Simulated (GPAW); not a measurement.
## NbRu in GPAW: the effect of target pressure

Crystal: NbRu.

```
Ru Nb
1.0
     3.18400    0.00000    0.00000
     0.00000    3.18400    0.00000
     0.00000    0.00000    3.18400
Ru Nb
1 1
Direct
  0.50000 0.50000 0.50000
  0.00000 0.00000 0.00000
```

Alike in all runs:

| Quantity | Value |
| --- | --- |
| Program | GPAW 26.7.0 |
| Task | relaxation of cell and atoms |
| Functional | PBEsol |
| Potentials or basis | PAW data sets generated in the run's folder for this functional |
| Cutoff | 600 eV |
| Basis | pw |
| k mesh | 8 × 8 × 8 |
| Occupations | fermi-dirac, width 0.05 eV |
| Spin | no spin polarisation |

Each run relaxes the cell or the atoms first.

```tsv
target pressure	target pressure	relaxed volume (Å³/atom)
0 GPa	-	15.43
2 GPa	2 GPa	15.31
5 GPa	5 GPa	?
10 GPa	10 GPa	14.87
20 GPa	20 GPa	14.41
30 GPa	30 GPa	14.01
```

Problem. What does the run with target pressure 5 GPa give?

Solution. Relaxed volume 15.14 Å³/atom.

Worked out: In Murnaghan's law V^(-B') rises as a straight line in P. The other rows fit best with B' = 4.3, V0 = 15.43 Å³/atom and B0 = 251 GPa, which gives 15.14 Å³/atom at 5 GPa, against the run's 15.14.

Caveats: the real-space grid changes only in steps as the cell moves.

Cost: 6 timed runs behind this (PBEsol cell relaxation; inputs of 2 atoms) needed 80 to 84 s of wall time each (median 83 s), on one thread of Intel Xeon Platinum 8259CL (Skylake/Cascade Lake). The hosts were shared, so the times are rough.
